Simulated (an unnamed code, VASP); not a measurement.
CdTe: VASP beside the unnamed code

Contents of INCAR:

```
PREC     = Accurate       # precision mode
ENCUT    = 600            # plane-wave cutoff, eV
EDIFF    = 1E-6           # SCF threshold, eV
ISMEAR   = -1             # smearing method
SIGMA    = 0.05           # smearing width, eV
LREAL    = False          # projectors in reciprocal space
LASPH    = True           # aspherical terms in the spheres
NELM     = 100            # most SCF steps
ALGO     = Normal         # electronic algorithm
ISIF     = 3              # what is computed and relaxed
LWAVE    = False          # write WAVECAR
LCHARG   = False          # write CHGCAR
GGA      = PS             # functional
IBRION   = 2              # ionic algorithm
NSW      = 40             # ionic steps
EDIFFG   = -0.01          # ionic threshold
```

Contents of KPOINTS:

```
regular mesh
0
Gamma
  7 7 7
```

File POSCAR:

```
CdTe
1.0
    0.0000000000      3.2050000000      3.2050000000
    3.2050000000      0.0000000000      3.2050000000
    3.2050000000      3.2050000000      0.0000000000
Te Cd
1 1
Direct
    0.7500000000      0.7500000000      0.7500000000
    0.0000000000      0.0000000000      0.0000000000
```

Contents of input.yaml:

```yaml
crystal:
  lattice:
    - [0.0, 3.205, 3.205]
    - [3.205, 0.0, 3.205]
    - [3.205, 3.205, 0.0]
  atoms:
    - { symbol: Te, position: [0.75, 0.75, 0.75] }
    - { symbol: Cd, position: [0.0, 0.0, 0.0] }
hamiltonian:
  xc: pbesol
  pseudopotentials: { kind: paw }
kpoints:
  mp_grid: { grid: [7, 7, 7] }
scf:
  occupations: { method: fermi_dirac, width: 0.05 }
output:
  forces: true
  stress: true
  write_density: true
  write_potential: true
  elf: true
  volumetric_format: npy
relax:
  f_tol: 0.01
  max_steps: 40
  cell: { stress_tol: 0.05 }
```

Alike in both runs: task relaxation of cell and atoms; functional PBEsol; k mesh 7 × 7 × 7; occupations fermi-dirac, width 0.05 eV; no spin polarisation.

|  | VASP | unnamed code |
| --- | --- | --- |
| version | VASP 6.6.1 | unnamed code |
| potentials or method | VASP PAW PBE potentials, release 64 (Te, Cd) | unnamed-code PAW |
| plane-wave cutoff (eV) | 600 | 420 |
| valence electrons in the cell | 18 | 36 |

|  | VASP | unnamed code | unnamed code less VASP |
| --- | --- | --- | --- |
| gap on the k mesh at the Fermi level, each at its own relaxed structure (eV) | 0.64 | 0.65 | +0.006 |
| relaxed volume (Å³/atom) | 34.26 | 34.16 | -0.099 |
| relaxed cell length with the largest relative difference (Å) | 4.593 | 4.589 | -0.0044 |
| energy change over the relaxation (meV/atom) | -7 | -6 | +1.1 |

The two sets of potentials don't hold the same shells in valence.

Caveats: spin-orbit coupling is left out, which moves the levels of the heavy elements; the PAW data sets were made with another functional, which shifts forces and pressure a little (VASP); odd divisions of the mesh miss points on the zone boundary, where band edges often lie, so the gap on the mesh can be too wide (unnamed code); the plane-wave basis is chosen anew once the cell has moved, so the energies of steps on either side of that aren't comparable (unnamed code); the PAW data sets come from PBE, with cores solved anew for the run's functional, which leaves a small shift of forces and pressure (unnamed code). As with any semilocal functional, this PBEsol gap is likely too small. Zero-point motion and thermal expansion aren't in these numbers.

Time and hardware:

|  | VASP | unnamed code |
| --- | --- | --- |
| wall time | not given | 15 s |
| run on | 1 core | 2 threads |
| processor | Intel Xeon Platinum 8488C (Sapphire Rapids) | Intel Xeon at 2.7 GHz |
| launch command | `mpirun -np 1 vasp_std > vasp.out` | `dft run input.yaml --threads 2 --pin off --max-ram 5632MiB --backend cpu --events-out ev --progress --plain --runs-dir out` |

Each time is that of a single run on a host shared with other jobs, which can slow it. The unnamed code's time covers its whole relaxation, of 5 steps. The unnamed code was a development build.
